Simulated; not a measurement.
## Random displacements in ZrPbO3

Method: DFT PBEsol, scalar-relativistic, plane waves, PAW. Settings: plane waves to 420 eV, k-mesh 8×8×8 (Γ-centred), Gaussian smearing 0.05 eV. Spin–orbit coupling is left out, which matters for the heavy elements here. No spin polarisation. Energies are free energies at this smearing, counted from the undisturbed cell; pressure is positive in compression.

Zero of the scan (relaxed at this level; it needn't be the usual structure):

```yaml
crystal:
  lattice:
    - [4.14129, 0.00000, 0.00000]
    - [0.00000, 4.14129, 0.00000]
    - [0.00000, 0.00000, 4.14129]
  atoms:
    - { symbol: Zr, position: [0.00000, 0.00000, 0.00000] }
    - { symbol: Pb, position: [0.50000, 0.50000, 0.50000] }
    - { symbol: O, position: [0.50000, 0.00000, 0.00000] }
    - { symbol: O, position: [0.00000, 0.00000, 0.50000] }
    - { symbol: O, position: [0.00000, 0.50000, 0.00000] }
```

The atoms are displaced (Å, in the unstrained cell):

| atom | ux | uy | uz |
| --- | --- | --- | --- |
| Zr1 | -0.068 | -0.184 | 0.144 |
| Pb2 | 0.013 | 0.060 | 0.154 |
| O3 | -0.113 | 0.082 | -0.120 |
| O4 | 0.028 | -0.012 | 0.103 |
| O5 | 0.140 | 0.055 | -0.281 |

Strain (Voigt, engineering shear): (0.0004, 0.0085, 0.0061, 0.0104, 0.0169, 0.0104).

Q: What are the energy change, the stress and the forces?

A: ΔE = 101.7 meV/atom; stress (xx, yy, zz, yz, xz, xy; compression positive) (-4.36, 0.79, -1.47, -0.12, -0.19, -0.58) GPa; gap on the mesh 1.97 eV.
| atom | Fx (eV/Å) | Fy | Fz |
| --- | --- | --- | --- |
| Zr1 | -0.10 | 2.60 | -0.30 |
| Pb2 | -0.49 | -0.47 | 0.99 |
| O3 | 1.51 | -0.16 | 0.31 |
| O4 | -0.43 | -0.02 | -1.51 |
| O5 | -0.49 | -1.95 | 0.50 |

Symmetry holds off the tilts and polar distortions that many cubic perovskites undergo.

Cost: 1 run of about 1.3 core-minutes, on Intel Xeon Processor @ 2.50GHz (Skylake/Cascade Lake) (shared hosts).